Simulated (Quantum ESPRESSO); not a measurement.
A run of Quantum ESPRESSO 7.5 is set up as follows.

File pw.in:

```
&CONTROL
  calculation = 'scf'
  prefix = 'pwscf'
  outdir = './tmp'
  pseudo_dir = './pseudo'
  tprnfor = .true.
  tstress = .true.
  disk_io = 'nowf'
/
&SYSTEM
  ibrav = 0
  nat = 3
  ntyp = 2
  ecutwfc = 70
  nbnd = 20
  occupations = 'smearing'
  smearing = 'fd'
  degauss = 0.00367493
/
&ELECTRONS
  conv_thr = 6d-10
  electron_maxstep = 120
  mixing_beta = 0.5
/
ATOMIC_SPECIES
Sn   118.7100 Sn_ONCV_PBE-1.2.upf
S     32.0600 S_ONCV_PBE-1.2.upf
CELL_PARAMETERS angstrom
   3.6390000000    0.0000000000    0.0000000000
  -1.8195000000    3.1514664444    0.0000000000
   0.0000000000    0.0000000000    5.8680000000
ATOMIC_POSITIONS crystal
Sn     0.0000000000    0.0000000000    0.0000000000
S      0.6666666667    0.3333333333    0.7500000000
S      0.3333333333    0.6666666667    0.2500000000
K_POINTS automatic
6 6 4 0 0 0
```

Potentials or basis: SG15 PBE 1.2.

The run is started by

```bash
$ OMP_NUM_THREADS=1 mpirun -n 2 pw.x -nk 2 -in pw.in > pw.out
```

What does it give for the pressure?

4.3 GPa.

Predict the largest force.

0.243 eV/Å.

Forces in eV/Å, atoms in the order of the input:
```
Sn   0.000  0.000  0.000
S    0.000  0.000 -0.243
S    0.000  0.000  0.243
```

Caveat: this functional lacks dispersion, which binds the layers, so the pressure and a relaxed spacing across them are unreliable.

The PBE single point behind this (3 atoms in its input) took 21 s on 2 MPI ranks of Arm Neoverse V1. The host was shared, so the time is rough.
